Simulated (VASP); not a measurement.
# TiSi (Amm2) in VASP: notebook

The runs below take TiSi through single point, with LDA.

All numbers are computed with VASP 6.6.1; they aren't measurements. Logs are shortened: lines on timing, memory, paths and dates and some standing lists are left out, and cuts for length are marked.

### 1 Starting point

The structure is orthorhombic, space group Amm2 (No. 38). The conventional cell has a = 3.799 Å, b = 3.613 Å, c = 4.279 Å, α = 90.00°, β = 90.00°, γ = 90.00°. Ti (site symmetry mm2) has 8 Si at 2.62 to 2.90 Å and 4 Ti at 2.80 Å as nearest neighbours. Si (site symmetry mm2) is surrounded by 8 Ti at 2.62 to 2.90 Å and 4 Si at 2.80 Å.

The cell comes from a database or a generator and needn't be the stable form of this composition.

### 2 Single point, LDA

Input file INCAR:

```
  ADDGRID = False
  ALGO = Normal
  EDIFF = 1E-6
  ENCUT = 500
  GGA = CA
  ISIF = 2
  ISMEAR = 0
  LASPH = True
  LCHARG = False
  LREAL = False
  LWAVE = False
  NELM = 100
  PREC = Accurate
  SIGMA = 0.05
```

Input file KPOINTS:

```
k-points
0
Gamma
  4 5 5
```

Input file POSCAR:

```
TiSi
1.0
    3.7989490000      0.0000000000      0.0000000000
    0.0000000000      1.8066970000      2.1394810000
    0.0000000000     -1.8066970000      2.1394810000
Ti Si
1 1
Direct
    0.0000000000      0.0448360000      0.0448360000
    0.5000000000      0.5566640000      0.5566640000
```

Potentials or basis: VASP PAW LDA potentials, release 64 (Ti_sv, Si).

On the command line:

```sh
$ cat potpaw_LDA.64/Ti_sv/POTCAR potpaw_LDA.64/Si/POTCAR > POTCAR
$ mpirun -np 1 vasp_std > vasp.out
```

OUTCAR:

```text
EDIFF = 1E-6
   ENCUT = 500
   GGA = CA
   ISIF = 2
   ISMEAR = 0
   LASPH = True
   LREAL = False
   NELM = 100
   PREC = Accurate

 Found     27 irreducible k-points:

 Following reciprocal coordinates:
            Coordinates               Weight
  0.000000  0.000000  0.000000      1.000000
  0.250000  0.000000  0.000000      2.000000
  0.500000  0.000000  0.000000      1.000000
  0.000000  0.200000  0.000000      4.000000
  0.250000  0.200000  0.000000      8.000000
  0.500000  0.200000  0.000000      4.000000
   k-points           NKPTS =     27   k-points in BZ     NKDIM =     27   number of bands    NBANDS=     12
   number of dos      NEDOS =    301   number of ions     NIONS =      2
   total plane-waves  NPLWV =  11200
   dimension x,y,z NGX =    28 NGY =   20 NGZ =   20
   dimension x,y,z NGXF=    56 NGYF=   40 NGZF=   40
   ions per type =               1   1
   NGX,Y,Z   is equivalent  to a cutoff of  12.25, 11.87, 11.87 a.u.
   NGXF,Y,Z  is equivalent  to a cutoff of  24.51, 23.75, 23.75 a.u.
 SYSTEM =  unknown system
   PREC   = accura    normal or accurate (medium, high low for compatibility)
   ISTART =      0    job   : 0-new  1-cont  2-samecut
   ICHARG =      2    charge: 1-file 2-atom 10-const
   ISPIN  =      1    spin polarized calculation?
   LNONCOLLINEAR =      F non collinear calculations
   LSORBIT =      F    spin-orbit coupling
   LASPH  =      T    aspherical Exc in radial PAW
   ENCUT  =  500.0 eV  36.75 Ry    6.06 a.u.   6.93  5.11  5.11*2*pi/ulx,y,z
   NELM   =    100;   NELMIN=  2; NELMDL= -5     # of ELM steps
   EDIFF  = 0.1E-05   stopping-criterion for ELM
[... 8 lines left out ...]
   TEBEG  =    0.0;   TEEND  =   0.0 temperature during run
   PSTRESS=    0.0 pullay stress
   NELECT =      16.0000    total number of electrons
   NUPDOWN=      -1.0000    fix difference up-down
   EMIN   =  10.00;   EMAX   =-10.00  energy-range for DOS
   EFERMI =   0.00;   METHOD = LEGACY
   ISMEAR =     0;   SIGMA  =   0.05  broadening in eV -4-tet -1-fermi 0-gaus
   EFERMI_NEDOS =   21; number of points for ismear=-14 and -15
   IALGO  =     38    algorithm
   IMIX   =      4    mixing-type and parameters
     AMIX     =   0.40;   BMIX     =  1.00
     AMIX_MAG =   1.60;   BMIX_MAG =  1.00
  volume/ion in A,a.u.               =      14.68        99.10
  Fermi-wavevector in a.u.,A,eV,Ry     =   1.337065  2.526686 24.323706  1.787742
  Thomas-Fermi vector in A             =   2.465642
   LORBIT       =      0    0 simple, 1 ext, 2 COOP (PROOUT), +10 PAW based schemes
   GGA     = CA    functional components
   LHFCALC =     F    Hartree Fock is set to
   AEXX    =    0.0000 exact exchange contribution
   IVDW    =     0    specifies the selected vdW correction
   LEPSILON=     F    determine dielectric tensor
   LRPA    =     F    only Hartree local field effects (RPA)
 non-spin polarized calculation
 Gauss-broadening in eV      SIGMA  =   0.05
  energy-cutoff  :      500.00
  volume of cell :       29.37
 maximum number of plane-waves:       760
 NGX is ok and might be reduce to    28
   NGX = 13   NGY = 11   NGZ = 11

 number of electron      16.0000004 magnetization

 Free energy of the ion-electron system (eV)
  ---------------------------------------------------
  ext. energy  EPLUGINS =         0.00000000
  ---------------------------------------------------
  free energy    TOTEN  =       -15.65258834 eV

  energy without entropy =      -15.64742723  energy(sigma->0) =      -15.65000779

 E-fermi :   9.7486     XC(G=0): -11.9105

 val. band max:        9.7423275772   @ k =   0.2500   0.4000   0.4000
 cond. band min:       9.7664324653   @ k =   0.0000   0.4000   0.4000
 fundamental gap:      0.0241048881
 Fermi energy:         9.7486269694

 k-point     1 :       0.0000    0.0000    0.0000
  band No.  band energies     occupation
      1     -46.1559      2.00000
      2     -22.9388      2.00000
      3     -22.5364      2.00000
      4     -22.4348      2.00000
      5      -1.6705      2.00000
      6       7.5236      2.00000
      7       8.3706      2.00000
      8       8.7951      2.00000
      9      11.4744      0.00000
     10      12.1574      0.00000
     11      12.6104      0.00000
     12      15.0229      0.00000

 k-point     2 :       0.2500    0.0000    0.0000
  band No.  band energies     occupation
      1     -46.1549      2.00000
      2     -22.9610      2.00000
      3     -22.5355      2.00000
      4     -22.4341      2.00000
      5      -1.1134      2.00000
      6       5.1832      2.00000
      7       8.9347      2.00000
      8       9.7996      0.14935
      9      10.8554      0.00000
     10      11.8201      0.00000
     11      12.6525      0.00000
     12      16.4574      0.00000

 k-point     3 :       0.5000    0.0000    0.0000
  band No.  band energies     occupation
      1     -46.1539      2.00000
      2     -22.9831      2.00000
      3     -22.5345      2.00000
      4     -22.4332      2.00000
      5      -0.3045      2.00000
      6       3.5204      2.00000
      7       9.0860      2.00000
      8      10.4231      0.00000
      9      10.4515      0.00000
     10      11.5501      0.00000
     11      12.6979      0.00000
     12      17.0036      0.00000

 k-point     4 :       0.0000    0.2000    0.0000
  band No.  band energies     occupation
      1     -46.1316      2.00000
      2     -22.9143      2.00000
      3     -22.6884      2.00000
      4     -22.4655      2.00000
      5      -0.8826      2.00000
      6       7.8525      2.00000
      7       7.9404      2.00000
      8       8.4991      2.00000
      9      11.9525      0.00000
     10      12.0181      0.00000
     11      12.4840      0.00000
     12      12.5742      0.00000

 k-point     5 :       0.2500    0.2000    0.0000
  band No.  band energies     occupation
      1     -46.1307      2.00000
      2     -22.9345      2.00000
      3     -22.6864      2.00000
      4     -22.4646      2.00000
      5      -0.4050      2.00000
      6       5.7701      2.00000
      7       8.4629      2.00000
      8       9.2400      2.00000
      9      11.3319      0.00000
     10      11.6157      0.00000
     11      12.1510      0.00000
     12      13.7153      0.00000

 k-point     6 :       0.5000    0.2000    0.0000
  band No.  band energies     occupation
      1     -46.1298      2.00000
      2     -22.9545      2.00000
      3     -22.6845      2.00000
      4     -22.4637      2.00000
      5       0.2436      2.00000
      6       4.3886      2.00000
      7       8.9436      2.00000
      8       9.2994      2.00000
      9      10.7760      0.00000
     10      11.2694      0.00000
     11      12.2134      0.00000
     12      14.6539      0.00000

 [... further k-points ...]
[... 5 lines left out ...]
  --------------------------------------------------------------------------------------
  -------------------------------------------------------------------------------------
  Total       -1.9529239     -1.1743298     -1.0147604      0.0000000      0.0000000      0.0000000
  in kB     -106.5390193    -64.0639119    -55.3588260      0.0000000      0.0000000      0.0000000
  external PRESSURE =     -75.3205857 kB  Pullay stress =       0.0000000 kB

 VOLUME and BASIS-vectors are now :
 -----------------------------------------------------------------------------
  energy-cutoff  :      500.00
  volume of cell :       29.37
      direct lattice vectors                 reciprocal lattice vectors
     3.798949000  0.000000000  0.000000000     0.263230699  0.000000000  0.000000000
     0.000000000  1.806697000  2.139481000     0.000000000  0.276748121  0.233701538
     0.000000000 -1.806697000  2.139481000     0.000000000 -0.276748121  0.233701538

 POSITION                                       TOTAL-FORCE (eV/Angst)
 -----------------------------------------------------------------------------------
      0.00000      0.00000      0.19185         0.000000      0.000000      0.012971
      1.89947      0.00000      2.38194         0.000000      0.000000     -0.012971
 -----------------------------------------------------------------------------------
    total drift:                               -0.000000      0.000000     -0.000030

  FREE ENERGIE OF THE ION-ELECTRON SYSTEM (eV)
  ---------------------------------------------------
  free  energy   TOTEN  =       -15.6525883409 eV

  energy  without entropy=      -15.6474272326  energy(sigma->0) =      -15.65000779
```

Wall time 9.7 s (1 thread of AMD EPYC 7R43 (Zen 3), shared host); peak memory 0.09 GiB.

These settings aren't checked as converged: the numbers below hold their error.

What came out:

* Free energy: -15.6526 eV
* Pressure: -7.5 GPa
* Largest force: 0.013 eV/Å
* Band gap on the k mesh: none (metal or under the smearing width)

Caveat: the k mesh is coarse (spacing up to 0.46 Å⁻¹), so the values aren't converged.

### 3 Single point, LDA

Changes to INCAR since step 2:

```diff
@@ -3,3 +3,3 @@
   EDIFF = 1E-6
-  ENCUT = 500
+  ENCUT = 300
   GGA = CA
```

Input file KPOINTS:

```
k-points
0
Gamma
  5 7 7
```

POSCAR is that of step 2.

Potentials or basis: VASP PAW LDA potentials, release 64 (Ti_sv, Si).

On the command line:

```sh
$ cat potpaw_LDA.64/Ti_sv/POTCAR potpaw_LDA.64/Si/POTCAR > POTCAR
$ mpirun -np 1 vasp_std > vasp.out
```

Run time: 6.3 s. Hardware: 1 thread of AMD EPYC 7R43 (Zen 3), shared host; peak memory 0.08 GiB.

These settings aren't checked as converged: the numbers below hold their error.

Results:

| Item | Value |
| --- | --- |
| Free energy | -15.7087 eV |
| Largest force | 0.038 eV/Å |
| Band gap on the k mesh | none (metal or under the smearing width) |

Caveat: the cutoff is under 1.25 times the usual one of these potentials, so pressure, stress and relaxed cells hold a basis-set (Pulay) error.

### 4 Single point, LDA

Changes to INCAR since step 3:

```diff
@@ -3,3 +3,3 @@
   EDIFF = 1E-6
-  ENCUT = 300
+  ENCUT = 600
   GGA = CA
```

Input file KPOINTS:

```
k-points
0
Gamma
  4 5 5
```

POSCAR is that of step 3.

On the command line:

```sh
$ cat potpaw_LDA.64/Ti_sv/POTCAR potpaw_LDA.64/Si/POTCAR > POTCAR
$ mpirun -np 1 vasp_std > vasp.out
```

It took 11 s on 1 thread of AMD EPYC 7R43 (Zen 3), shared host; peak memory 0.11 GiB.

The run converged, but some of its settings lie outside the range that counts as converged, so its numbers aren't taken as properties of the crystal.

Results:

- Free energy: -15.6525 eV
- Pressure: -7.5 GPa
- Largest force: 0.013 eV/Å
- Band gap on the k mesh: none (metal or under the smearing width)

Caveat: the k mesh is coarse (spacing up to 0.46 Å⁻¹), so the values aren't converged.

### 5 Single point, LDA

Changes to INCAR since step 4:

```diff
@@ -3,3 +3,3 @@
   EDIFF = 1E-6
-  ENCUT = 600
+  ENCUT = 250
   GGA = CA
```

Input file KPOINTS:

```
k-points
0
Gamma
  6 8 8
```

POSCAR is that of step 4.

On the command line:

```sh
$ cat potpaw_LDA.64/Ti_sv/POTCAR potpaw_LDA.64/Si/POTCAR > POTCAR
$ mpirun -np 1 vasp_std > vasp.out
```

It took 8.2 s on 1 thread of AMD EPYC 7R43 (Zen 3), shared host; peak memory 0.08 GiB.

The run converged, but a check on its numbers failed (symmetry, net force, bounds or a known fault of this set-up), so they aren't taken as properties of the crystal.

Caveat: the cutoff lies under the usual one of these potentials, so the numbers hold a large basis-set error.

### 6 For comparison

An earlier run on the cell as given: functional PBEsol; potentials or basis VASP PAW PBE potentials, release 64 (Ti_sv, Si); cutoff 520 eV; k mesh 7 × 10 × 10; occupations fermi-dirac, width 0.05 eV; no spin polarisation.

* Pressure: -4.4 GPa
* Largest force: 0.042 eV/Å
* Band gap on the k mesh: none (metal or under the smearing width)
